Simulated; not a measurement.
**SrTe: what symmetry allows forces and stress to be**

```
CELL_PARAMETERS angstrom
4.08792 0.00000 0.00000
0.00000 4.08792 0.00000
0.00000 0.00000 4.08792
ATOMIC_POSITIONS crystal
Sr 0.05504 0.00000 0.00000
Te 0.50000 0.50000 0.50000
```

All numbers below come from DFT PBEsol, scalar-relativistic, plane waves, PAW.

Cutoff 420 eV; k points 10×10×10 on the computed 2-atom cell (Γ-centred); Gaussian smearing, width 0.05 eV; no spin polarisation.

This distorted cell has space group P4mm, with 8 operations.

Problem. Without a calculation: in which directions can each atom feel a force?

Solution. A force must be left unchanged by every operation that keeps its atom in place, so it lies in the space that those operations leave fixed. Atoms that the group maps onto each other feel forces of one size.
| atom | site symmetry | operations at the site | equivalent to atom | allowed force (Cartesian) |
| --- | --- | --- | --- | --- |
| Sr1 | 4mm | 8 | 1 | along (1.00, 0.00, 0.00) |
| Te2 | 4mm | 8 | 2 | along (1.00, 0.00, 0.00) |

That leaves 2 independent force components of 6, tied by 1 condition that the forces sum to zero, so 1 remains. A relaxation in this cell that keeps the symmetry moves the atoms in these directions alone.

Problem. And the stress tensor?

Solution. It must be invariant under the point group, which leaves 2 independent components: yz, xz, xy vanish; yy = zz.

Problem. Do the computed values obey this?

Solution. Yes. Forces (eV/Å):
```
Sr1 -0.188  0.000  0.000
Te2  0.188  0.000  0.000
```

Stress (GPa, compression positive, xx yy zz yz xz xy): -1.48 -1.51 -1.51 0.00 0.00 0.00. The program imposes the same operations on density, forces and stress, so this confirms the analysis and is no independent test of the calculation.

This CsCl-type form isn't the usual stable structure of the compound.

Timing: the PBEsol single point behind this (2 atoms in its input) took 18 s of wall time on one thread (processor not recorded). Launch command: `dft run input.yaml --threads 1 --pin off --max-ram 1331MiB --backend cpu --events-out ev --progress --plain --runs-dir out`. The program was a development build.
